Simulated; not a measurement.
# Sensitivity of the gradients in BiCl3 with a Bi vacancy to the input

Cell: a supercell of BiCl3 (space group Pnma) built from a computed structure from the Materials Project (it need not be an observed phase), with all atoms left at the host's positions.

```xyz
31
Lattice="0.0000 8.8705 6.3986 7.7094 0.0000 6.3986 7.7094 8.8705 0.0000" Properties=species:S:1:pos:R:3 pbc="T T T"
Bi   12.0372   15.5233    9.6554
Bi    3.3816    2.2176    3.1418
Bi   11.0910   11.0881    9.5404
Bi    8.1825   15.5233    6.3411
Bi    8.1825    6.6529    6.3411
Bi    7.2363   11.0881    6.4561
Bi    7.2363    2.2176    6.4561
Cl    2.5239    8.3234    4.0974
Cl   10.2333    8.3234    4.0974
Cl    5.1855    3.8882    2.3011
Cl   12.8949   12.7587    8.6997
Cl    6.3786    8.3234    5.5004
Cl   14.0880   17.1939   11.8990
Cl    9.0402    3.8882    7.2967
Cl    9.0402   12.7587    7.2967
Cl    8.1176   11.0881    4.1091
Cl    8.1176   11.0881   10.5077
Cl    7.3012    6.6529    2.2894
Cl    7.3012    6.6529    8.6880
Cl   11.9723   11.0881    5.4887
Cl    4.2629   11.0881    5.4887
Cl   11.1559    6.6529    7.3084
Cl    3.4465    6.6529    7.3084
Cl    1.3308    0.5470    0.8982
Cl    9.0402    9.4175    7.2967
Cl    6.3786    4.9823    5.5004
Cl    6.3786   13.8528    5.5004
Cl    5.1855    9.4175    8.6997
Cl   12.8949    9.4175    8.6997
Cl    2.5239    4.9823    4.0974
Cl   10.2333   13.8528   10.4960
```

Atoms are numbered from 1 in the order listed; like atoms form one site, named after its first atom.

Reference run. All values are calculated (DFT, PBE, plane waves and PAW, scalar-relativistic, collinear spin, 420 eV cutoff, Γ-centred 2×2×2 k-points, Fermi–Dirac smearing 0.01 eV, cell charge -1), not measured. Start moments as typed (μB): 0 0 0 0 0 0 0 0.5 0 0 0 0 0 0 0 0 0 0 0 0 0 0.5 0 0 0 0 0 0 0 0.5 0 by atom.

Problem. The input is changed as follows: `total_charge`: -1 → -2; `basis.xc_grid`: not typed → 1. What happens to V_zz (10²¹ V/m²) and η?

Solution. 

```
site  atom  V_zz reference  η reference  V_zz changed  η changed
 Bi2     2          -19.56         0.59        -19.64       0.35
 Bi4     4           -32.0         0.62         -31.5       0.61
 Bi5     5           -20.1         0.59         -20.8       0.63
 Bi6     6          -17.72         0.65        -18.30       0.67
 Cl8     8           18.65         0.65        -13.76       0.84
 Cl9     9           12.86         0.77         13.36       0.74
Cl10    10           14.18         0.43         17.21       0.17
Cl11    11           12.18         0.87         11.03       0.94
Cl15    15           12.35         0.77         12.78       0.79
Cl16    16           17.96         0.27         18.78       0.32
Cl20    20           18.35         0.30         18.44       0.35
Cl22    22            22.0         0.05         15.35       0.66
```

The largest change of V_zz along a kept axis is on Cl22, from 22.0 to 15.35. The whole tensor moves most on Cl8, by 10.23 along its most changed direction. In per cent, |V_zz| changes by -1 to +4 on Bi, -30 to +21 on Cl (all sites that start above 2, bar those whose gradient vanishes or changes sign or whose main axis turns by over 40°). Where |V_zz| stays above 0.1 and the axes keep their order, η moves most on Cl22, from 0.05 to 0.66. On Cl8 the largest principal value lies along another axis in the second run, so the two V_zz can't be compared directly. The table leaves out 7 of the 19 sites, with |V_zz| up to 22.34; their tensors move by 0.66 at most along any direction. The statements above cover all sites. The changed cell holds a charge of -2 on a uniform background, so it isn't the same centre. At these positions the changed run has forces up to 1.3 eV/Å, so its atoms aren't at their own equilibrium. The absolute magnetisation of the cell goes from 2.1 to 1.1 μB. SCF iterations: 22 and 30.

On the reference run: The defect repeats with the cell of 31 atoms, so it feels its images: sites between two images don't show the values beside a lone defect, and zeros or small values of η there can come from the images' arrangement. Bi and Cl carry a gradient in the pure host already, so the values there aren't the defect's effect alone. A uniform background compensates the cell's charge. The defect cell has no gap above 0.1 eV on its mesh, so the values can hang on the smearing and the k-mesh. Spin–orbit coupling is left out, which by the program's warning shifts gradients at and beside heavy atoms such as Bi by some per cent, and by up to a factor of two. The neighbours have not yet relaxed around the defect (largest force 0.70 eV/Å), so a real crystal will differ.

Cost: of two timed runs behind this (inputs of 31 atoms), the shorter took 58 s of wall time and the longer 97 s, on 4 threads of Intel Xeon Platinum 8488C (Sapphire Rapids). Launch command: `dft run input.yaml --threads 4 --pin off --max-ram 8192MiB --backend cpu --events-out ev --progress --plain --runs-dir out`. The machines were shared with other jobs. The program was a development build.
